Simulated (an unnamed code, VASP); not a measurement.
# One calculation of LiBr, two programs

```
Li Br
1.0
     4.13282    0.00000    0.00000
    -2.06641    3.57913    0.00000
     0.00000    0.00000    6.62158
Li Br
2 2
Direct
  0.66667 0.33333 0.87782
  0.33333 0.66667 0.37782
  0.66667 0.33333 0.49718
  0.33333 0.66667 0.99718
```

The cell comes from a database or a generator and needn't be the stable form of this composition.

Alike in both runs: functional PBEsol; k mesh 6 × 6 × 4; occupations gaussian, width 0.02 eV; no spin polarisation.

The unnamed code relaxed the structure, and its values are those at the end. VASP's run is a single point on that final structure, the one shown.

```csv
,VASP,unnamed code
version,VASP 6.6.1,unnamed code
potentials or method,"VASP PAW PBE potentials, release 64 (Li_sv, Br)","scalar-relativistic, plane waves, PAW"
plane-wave cutoff (eV),520,420
valence electrons in the cell,20,20
```

|  | VASP | unnamed code | unnamed code less VASP |
| --- | --- | --- | --- |
| gap on the k mesh at the Fermi level (eV) | 4.83 | 4.83 | -0.003 |
| least direct gap on the mesh (eV) | 4.83 | 4.83 | -0.003 |

 A k mesh can miss the band edges.

Run times:

|  | unnamed code | VASP |
| --- | --- | --- |
| wall time | 9.2 s | not given |
| run on | 2 threads | 1 core |
| processor | Arm Neoverse V1 | Intel Xeon Platinum 8488C (Sapphire Rapids) |
| launch command | `dft run input.yaml --threads 2 --pin off --max-ram 5120MiB --backend cpu --events-out ev --progress --plain --runs-dir out` | `mpirun -np 1 vasp_std > vasp.out` |

Each time is that of a single run on a host shared with other jobs, which can slow it. The unnamed code's time covers its whole relaxation, of 5 steps. The unnamed code was a development build.
